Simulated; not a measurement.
# TiNi: response to biaxial strain in the a-b plane

The task here is to estimate one member of a computed series from the others.

Program: an electronic-structure code. Level of theory: DFT PBEsol, scalar-relativistic, plane waves, PAW. These are calculated values, not measurements.

2 further runs of the same task are left out: 2 set aside as unsound or not needed.

### The system as given

The structure is cubic, space group Pm-3m (No. 221). Conventional cell: a = 2.971 Å, b = 2.971 Å, c = 2.971 Å, α = 90.00°, β = 90.00°, γ = 90.00°. Ti (site symmetry m-3m) has 8 Ni at 2.57 Å in its first shell of neighbours. Ni (site symmetry m-3m) has 8 Ti at 2.57 Å in its first shell of neighbours.

Structure file:

```xyz
2
Lattice="2.9709 0.0000 0.0000 0.0000 2.9709 0.0000 0.0000 0.0000 2.9709" Properties=species:S:1:pos:R:3 pbc="T T T"
Ti    1.4854    1.4854    1.4854
Ni    0.0000    0.0000    0.0000
```

It is the result of an earlier relaxation at this level (volume 13.11 Å³/atom; gap on the mesh: none (metal)).

The unstrained cell comes from an earlier run at this level (2 atoms, E(σ→0) -8279.6045 eV, gap none (metal)).

The first run:

File input.yaml:

```yaml
crystal:
  lattice:
    - [2.9263079642, 0.0, 0.0]
    - [0.0, 2.9263079642, 0.0]
    - [0.0, 0.0, 2.9976088689]
  atoms:
    - { symbol: Ti, position: [0.5, 0.5, 0.5] }
    - { symbol: Ni, position: [0.0, 0.0, 0.0] }
basis:
  ecutwfc: 420
kpoints:
  mp_grid: { grid: [18, 18, 18] }
hamiltonian:
  xc: pbesol
scf:
  occupations: { method: gaussian, width: 0.1 }
output:
  forces: true
  stress: true
  eigenvalues: true
relax:
  adjacent_minimum: "off"
  f_tol: 0.008
  max_steps: 40
  cell: { stress_tol: 0.015, fix: [a, b, gamma] }
```

Command:

```sh
dft run input.yaml --threads 1 --pin off --max-ram 2560MiB --backend cpu --events-out ev --progress --plain --runs-dir out
```

Among the steps run: Strain -1.5 %; At +1.5 %; At -3.0 %; Strain +3.0 %; Strain -4.5 %; The cell strained by +4.5 %.

One table of the session follows, with a row left open; its other results are not shown here.

Lengths are those of the vectors of the cell that was run; stresses in GPa:

```
strain (%)  ΔE (meV/atom)  a (Å)  b (Å)  c (Å)
      -4.5           10.6  2.837  2.837  3.222
      -3.0            5.2  2.882  2.882  3.126
      -1.5            0.8  2.926  2.926  3.048
      +0.0            0.0  2.971  2.971  2.971
      +1.5            2.0  3.015  3.015  2.896
      +3.0              ?      ?      ?      ?
      +4.5            9.6  3.105  3.105  2.733
```

Estimate the missing values for strain (%) = +3.0.

Worked estimate for «ΔE (meV/atom)». A straight line through the neighbours (1.5, 2.0) and (4.5, 9.6) gives 2.0 + (9.6 − 2.0) × (3.0 − 1.5) / (4.5 − 1.5) = 5.8; a parabola fitted to 3 rows on both sides gives 5.2.

The run gave: ΔE (meV/atom): 5.3; a (Å): 3.060; b (Å): 3.060; c (Å): 2.812. In «ΔE (meV/atom)» the line misses by +0.5 and the parabola by -0.1.

ΔE is over the unstrained cell. Stress in GPa, positive in compression, on the Cartesian axes of the input. 

To keep in mind: The final runs have no spin polarisation, so a magnetic state may lie lower. Warnings in the runs' records: seeded moment not kept.

Wall time of the runs with 2 atoms in the input: PBEsol single point, 4 s; PBEsol cell relaxation (7 runs), 32 s to 1.9 min each. They ran on one thread of Arm Neoverse V2 or Intel Xeon Platinum 8488C (Sapphire Rapids). This isn't a like-for-like benchmark. The hosts were shared, and the program was a development build.
